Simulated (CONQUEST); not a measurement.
# TaP (I4_1md) in CONQUEST: further runs, part 2 of 2

CONQUEST 1.3. The steps go on from the part before.

## (5) Equation of state, PBE, 15.76 Å³/atom

Contents of Conquest_input:

```
IO.Title TaP
IO.Coordinates coords.dat
IO.FractionalAtomicCoords T
IO.Iprint 2
IO.Iprint_init 1
General.NumberOfSpecies 2
General.PseudopotentialType hamann
AtomMove.TypeOfRun static
AtomMove.FullStress T
Grid.PointsAlongX 32
Grid.PointsAlongY 32
Grid.PointsAlongZ 108
DM.SolutionMethod diagon
Diag.MPMesh T
Diag.GammaCentred T
Diag.MPMeshX 7
Diag.MPMeshY 7
Diag.MPMeshZ 2
Diag.kT 0.00183747
minE.SCTolerance 1e-6
SC.MaxIters 100
IO.AtomChargeOutput T
%block ChemicalSpeciesLabel
1 180.950 Ta
2 30.970 P
%endblock
```

Contents of coords.dat:

```
    6.2833378526     0.0000000000     0.0000000000
    0.0000000000     6.2833378526     0.0000000000
    0.0000000000     0.0000000000    21.5455102848
8
  0.0000000000   0.0000000000   0.7495844200 1 T T T
  0.5000000000   0.5000000000   0.2495844200 1 T T T
  0.0000000000   0.5000000000   0.9995844200 1 T T T
  0.5000000000   0.0000000000   0.4995844200 1 T T T
  0.0000000000   0.0000000000   0.1664175700 2 T T T
  0.5000000000   0.5000000000   0.6664175700 2 T T T
  0.0000000000   0.5000000000   0.4164175700 2 T T T
  0.5000000000   0.0000000000   0.9164175700 2 T T T
```

On the command line:

```console
$ Conquest
```

The run converged. Its results:

```
Free energy            : -7845.4744 eV
Pressure               : 3.2 GPa
Largest force          : 0.033 eV/Å
Band gap on the k mesh : 0.18 eV
Mulliken charges       : Ta +0.76; P -0.76 e
```

Caveat: Mulliken charges move with the basis; spin-orbit coupling is left out, which moves the levels of the heavy elements; an odd mesh through Γ misses points on the zone boundary, where band edges often lie; the basis of atomic orbitals isn't converged, which shifts pressures, moduli and gaps.

## (6) Equation of state, PBE, 16.07 Å³/atom (volume scaled by 1.02)

Conquest_input is that of step 5.

coords.dat, as its differences from that of step 5:

```diff
@@ -1,4 +1,4 @@
-    6.2833378526     0.0000000000     0.0000000000
-    0.0000000000     6.2833378526     0.0000000000
-    0.0000000000     0.0000000000    21.5455102848
+    6.3249505743     0.0000000000     0.0000000000
+    0.0000000000     6.3249505743     0.0000000000
+    0.0000000000     0.0000000000    21.6881999418
 8
```

Potentials or basis: PseudoDojo NC PBE, DZP, grid of 32 × 32 × 108 points.

On the command line:

```console
$ Conquest
```

The run converged. Its results:

```
Free energy            : -7845.4900 eV
Pressure               : -1.1 GPa
Largest force          : 0.023 eV/Å
Band gap on the k mesh : 0.19 eV
Mulliken charges       : Ta +0.73; P -0.73 e
```

Caveat: Mulliken charges move with the basis; spin-orbit coupling is left out, which moves the levels of the heavy elements; an odd mesh through Γ misses points on the zone boundary, where band edges often lie; the basis of atomic orbitals isn't converged, which shifts pressures, moduli and gaps.

## (7) Equation of state, PBE, 16.39 Å³/atom (volume scaled by 1.04)

Conquest_input is that of step 6.

coords.dat, as its differences from that of step 6:

```diff
@@ -1,4 +1,4 @@
-    6.3249505743     0.0000000000     0.0000000000
-    0.0000000000     6.3249505743     0.0000000000
-    0.0000000000     0.0000000000    21.6881999418
+    6.3660228328     0.0000000000     0.0000000000
+    0.0000000000     6.3660228328     0.0000000000
+    0.0000000000     0.0000000000    21.8290363551
 8
```

On the command line:

```console
$ Conquest
```

The run converged. Its results:

| Property | Result |
| --- | --- |
| Free energy | -7845.4424 eV |
| Pressure | -4.7 GPa |
| Largest force | 0.020 eV/Å |
| Band gap on the k mesh | 0.19 eV |
| Mulliken charges | Ta +0.71; P -0.71 e |

Caveat: Mulliken charges move with the basis; spin-orbit coupling is left out, which moves the levels of the heavy elements; an odd mesh through Γ misses points on the zone boundary, where band edges often lie; the basis of atomic orbitals isn't converged, which shifts pressures, moduli and gaps.

## (8) Equation of state, PBE, 16.70 Å³/atom (volume scaled by 1.06)

Conquest_input is that of step 7.

coords.dat, as its differences from that of step 7:

```diff
@@ -1,4 +1,4 @@
-    6.3660228328     0.0000000000     0.0000000000
-    0.0000000000     6.3660228328     0.0000000000
-    0.0000000000     0.0000000000    21.8290363551
+    6.4065718422     0.0000000000     0.0000000000
+    0.0000000000     6.4065718422     0.0000000000
+    0.0000000000     0.0000000000    21.9680785521
 8
```

On the command line:

```console
$ Conquest
```

It converged, with:

* Free energy: -7845.3440 eV
* Pressure: -7.9 GPa
* Largest force: 0.014 eV/Å
* Band gap on the k mesh: 0.19 eV
* Mulliken charges: Ta +0.69; P -0.69 e

Caveat: Mulliken charges move with the basis; spin-orbit coupling is left out, which moves the levels of the heavy elements; an odd mesh through Γ misses points on the zone boundary, where band edges often lie; the basis of atomic orbitals isn't converged, which shifts pressures, moduli and gaps.

## (9) Equation of state, PBE

Potentials or basis: PseudoDojo NC PBE, DZP, grid of 32 × 32 × 108 points.

No new run: the results of the series are fitted here.

What came out:

```
Equilibrium volume                        : 15.99 Å³/atom
Bulk modulus at fixed shape and positions : 206 GPa
Pressure derivative of the bulk modulus   : 4.7 (rough: it moves with the points fitted)
```

Energy against volume, from the lowest point:
```tsv
volume (Å³/atom)	energy (meV/atom)
14.811	64.98
15.126	33.67
15.441	12.99
15.756	1.96
16.071	0.00
16.386	5.96
16.702	18.25
```

Caveat: the DZP basis gives volumes some 2 % larger than converged bases do, and moduli off by several per cent; the cell was scaled at fixed shape and fractional positions, which overstates the stiffness of a crystal with free parameters, most of all of layers and chains; the basis of atomic orbitals isn't converged, which shifts pressures, moduli and gaps. Spin-orbit coupling is left out, which matters for the levels of Ta.

## (10) Band structure, OLYP, collinear spin, random start (volume scaled by 0.96)

Contents of Conquest_input:

```
IO.Title TaP
IO.Coordinates coords.dat
IO.FractionalAtomicCoords T
IO.Iprint 2
IO.Iprint_init 1
General.NumberOfSpecies 5
General.PseudopotentialType hamann
General.DistanceUnits A
General.FunctionalType -110131
General.DifferentFunctional T
AtomMove.TypeOfRun static
AtomMove.FullStress T
Grid.GridCutoff 80
DM.SolutionMethod diagon
Diag.MPMesh F
Diag.kT 0.00099223
minE.SCTolerance 1e-6
SC.MaxIters 100
Spin.SpinPolarised T
Spin.FixSpin F
SC.LinearMixingFactor 0.3
SC.MaxPulay 8
minE.SelfConsistent F
General.LoadRho T
Diag.KspaceLines T
Diag.NumKptLines 9
Diag.NumKpts 10
IO.writeDOS T
%block ChemicalSpeciesLabel
1 180.950 Ta_1
2 180.950 Ta_2
3 180.950 Ta_3
4 180.950 Ta_4
5 30.970 P
%endblock
%block Ta_1
Atom.SpinNeUp 6.2950
Atom.SpinNeDn 6.7050
%endblock
%block Ta_2
Atom.SpinNeUp 6.3700
Atom.SpinNeDn 6.6300
%endblock
%block Ta_3
Atom.SpinNeUp 6.2650
Atom.SpinNeDn 6.7350
%endblock
%block Ta_4
Atom.SpinNeUp 6.7100
Atom.SpinNeDn 6.2900
%endblock
%block P
Atom.SpinNeUp 2.5000
Atom.SpinNeDn 2.5000
%endblock
%block Diag.KpointLines
0.000000 0.000000 0.000000
0.000000 0.500000 0.000000
0.000000 0.500000 0.000000
0.500000 0.500000 0.000000
0.500000 0.500000 0.000000
0.000000 0.000000 0.000000
0.000000 0.000000 0.000000
0.000000 0.000000 0.500000
0.000000 0.000000 0.500000
0.000000 0.500000 0.500000
0.000000 0.500000 0.500000
0.500000 0.500000 0.500000
0.500000 0.500000 0.500000
0.000000 0.000000 0.500000
0.000000 0.500000 0.000000
0.000000 0.500000 0.500000
0.500000 0.500000 0.000000
0.500000 0.500000 0.500000
%endblock
```

Contents of coords.dat:

```
    3.2800612700     0.0000000000     0.0000000000
    0.0000000000     3.2800612700     0.0000000000
    0.0000000000     0.0000000000    11.2473012720
8
  0.0000000000   0.0000000000   0.7495844200 1 T T T
  0.5000000000   0.5000000000   0.2495844200 2 T T T
  0.0000000000   0.5000000000   0.9995844200 3 T T T
  0.5000000000   0.0000000000   0.4995844200 4 T T T
  0.0000000000   0.0000000000   0.1664175700 5 T T T
  0.5000000000   0.5000000000   0.6664175700 5 T T T
  0.0000000000   0.5000000000   0.4164175700 5 T T T
  0.5000000000   0.0000000000   0.9164175700 5 T T T
```

Contents of Conquest_input (of the self-consistent run):

```
IO.Title TaP
IO.Coordinates coords.dat
IO.FractionalAtomicCoords T
IO.Iprint 2
IO.Iprint_init 1
General.NumberOfSpecies 5
General.PseudopotentialType hamann
General.DistanceUnits A
General.FunctionalType -110131
General.DifferentFunctional T
AtomMove.TypeOfRun static
AtomMove.FullStress T
Grid.GridCutoff 80
DM.SolutionMethod diagon
Diag.MPMesh T
Diag.GammaCentred T
Diag.MPMeshX 6
Diag.MPMeshY 6
Diag.MPMeshZ 2
Diag.kT 0.00099223
minE.SCTolerance 1e-6
SC.MaxIters 100
IO.AtomChargeOutput T
Spin.SpinPolarised T
Spin.FixSpin F
SC.LinearMixingFactor 0.3
SC.MaxPulay 8
IO.DumpChargeDensity T
IO.DumpTotPot T
%block ChemicalSpeciesLabel
1 180.950 Ta_1
2 180.950 Ta_2
3 180.950 Ta_3
4 180.950 Ta_4
5 30.970 P
%endblock
%block Ta_1
Atom.SpinNeUp 6.2950
Atom.SpinNeDn 6.7050
%endblock
%block Ta_2
Atom.SpinNeUp 6.3700
Atom.SpinNeDn 6.6300
%endblock
%block Ta_3
Atom.SpinNeUp 6.2650
Atom.SpinNeDn 6.7350
%endblock
%block Ta_4
Atom.SpinNeUp 6.7100
Atom.SpinNeDn 6.2900
%endblock
%block P
Atom.SpinNeUp 2.5000
Atom.SpinNeDn 2.5000
%endblock
```

Potentials or basis: PseudoDojo NC PBE, SZP, grid cutoff 80 Ha.

On the command line:

```console
$ Conquest   # self-consistent run
$ Conquest   # the run along the path, in the same folder
```

The run converged. Its results:

```yaml
Band_gap_along_the_path: none (metal or under the smearing width)
Net_moment: 0.00 μB per cell
```

Levels at the corners of the path, in eV from the Fermi level:
Spin up:
```tsv
point	band 34	band 35	band 36	band 37	band 38	band 39
Γ	-1.56	-0.72	-0.72	1.06	1.54	1.54
X	-1.89	-0.04	-0.04	-0.02	-0.02	1.87
M	-0.91	-0.91	-0.91	3.65	3.65	3.65
Γ	-1.56	-0.72	-0.72	1.06	1.54	1.54
Z	-1.10	-1.10	-1.10	1.19	1.19	1.92
R	-1.78	-0.13	-0.13	0.11	0.11	1.62
A	-0.90	-0.90	-0.90	3.66	3.66	3.66
Z	-1.10	-1.10	-1.10	1.19	1.19	1.92
X	-1.89	-0.04	-0.04	-0.02	-0.02	1.87
R	-1.78	-0.13	-0.13	0.11	0.11	1.62
M	-0.91	-0.91	-0.91	3.65	3.65	3.65
A	-0.90	-0.90	-0.90	3.66	3.66	3.66
```
Spin down:
```
point  band 33  band 34  band 35  band 36  band 37  band 38  band 39  band 40
    Γ    -1.56    -1.56    -0.72    -0.72     1.06     1.54     1.54     2.10
    X    -1.89    -1.89    -0.04    -0.04    -0.02    -0.02     1.87     1.87
    M    -0.91    -0.91    -0.91    -0.91     3.65     3.65     3.65     3.65
    Γ    -1.56    -1.56    -0.72    -0.72     1.06     1.54     1.54     2.10
    Z    -1.10    -1.10    -1.10    -1.10     1.19     1.19     1.92     1.92
    R    -1.78    -1.78    -0.13    -0.13     0.11     0.11     1.62     1.62
    A    -0.90    -0.90    -0.90    -0.90     3.66     3.66     3.66     3.66
    Z    -1.10    -1.10    -1.10    -1.10     1.19     1.19     1.92     1.92
    X    -1.89    -1.89    -0.04    -0.04    -0.02    -0.02     1.87     1.87
    R    -1.78    -1.78    -0.13    -0.13     0.11     0.11     1.62     1.62
    M    -0.91    -0.91    -0.91    -0.91     3.65     3.65     3.65     3.65
    A    -0.90    -0.90    -0.90    -0.90     3.66     3.66     3.66     3.66
```

Caveat: the log labels positions in bohr as Å; the potentials were made for another functional, which shifts forces and pressure; the atomic basis is small; the box holds several primitive cells, so bands are folded and the points are those of the box's own zone; spin-orbit coupling is left out, which moves the levels of the heavy elements; the basis of atomic orbitals isn't converged, which shifts pressures, moduli and gaps.
